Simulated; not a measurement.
Sb2O3 — field gradients at the nuclei

The cell is a structure deposited in the COD whose atoms were relaxed with PBE, the cell held.

Space group Fd-3m:1 (No. 227); a = 11.1400 Å.

| site | Wyckoff | site symmetry | x | y | z |
| --- | --- | --- | --- | --- | --- |
| Sb | 32e | .3m | 0.8834 | 0.8834 | 0.3834 |
| O | 48f | 2.mm | 0.1905 | 0.5000 | 0.0000 |

One atom of each set is listed; the run and its k-mesh use a cell of 20 atoms with edges of 7.88, 7.88, 7.88 Å.

Level of theory: DFT, PBE, plane waves and PAW, scalar-relativistic, 420 eV cutoff, Γ-centred 3×3×3 k-points, Fermi–Dirac smearing 0.02 eV.

Conventions: |V_zz| ≥ |V_yy| ≥ |V_xx|, η = (V_xx − V_yy)/V_zz, C_Q = eQV_zz/h.

Sb-123: I = 7/2, Q = -692.0 mb; 17O: I = 5/2, Q = -25.58 mb. Nuclear quadrupole moments: year-2017 set (Pyykkö).

```tsv
site	atoms	first shell	V_zz (10²¹ V/m²)	η	C_Q (MHz)
Sb	8	3 O at 2.01 Å	-34.6	0.00	579
O	12	2 Sb at 2.01 Å, angle 132°	9.51	0.87	-5.88
```

An axis of threefold or higher order runs through Sb, so V_zz lies along it and η is zero.

Without spin–orbit coupling (the program notes it for Sb) the gradients can shift by some per cent, and by up to a factor of two, as the program warns. With these PAW files V_zz is typically within 2 to 3 % of all-electron values, but misses above 10 % occur on Sb.

Timing: the run behind this (20 atoms in its input) took 80 s on one thread of Arm Neoverse V1. The command was `dft run input.yaml --threads 1 --pin off --max-ram 3072MiB --backend cpu --events-out ev --progress --plain --runs-dir out`. The host was shared with other jobs. The program was a development build.
